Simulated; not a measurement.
CdTe: zone-centre modes

Theory: DFT PBE, scalar-relativistic, plane waves, PAW. Cutoff 420 eV, Γ-centred 8×8×6 k-points, Gaussian smearing of 0.05 eV. No spin polarisation.

Reference structure (as given, not relaxed at this level; this form isn't the usual structure):

```xyz
4
Lattice="2.3605 -4.0362 0.0000 2.3605 4.0362 0.0000 0.0000 0.0000 7.6369" Properties=species:S:1:pos:R:3 pbc="T T T"
Cd    2.3605   -2.8130    7.6356
Cd    2.3605    2.8130    3.8171
Te    2.3605    2.5655    6.6836
Te    2.3605   -2.5655    2.8652
```

Harmonic modes by finite displacements of 0.02 Å, without the LO–TO term.

Task: At this geometry, is the structure stable against these modes?

Result: Yes: no mode is imaginary beyond 10 cm⁻¹, and only the three translations lie near zero.

Task: List the wavenumbers in cm⁻¹.

Result: 0, 0, 0, 28, 30, 101, 125, 127, 128, 130, 131, 136.

Cost: 1 run of about 12 core-minutes, on Intel Xeon Platinum 8259CL (Skylake/Cascade Lake) (shared hosts).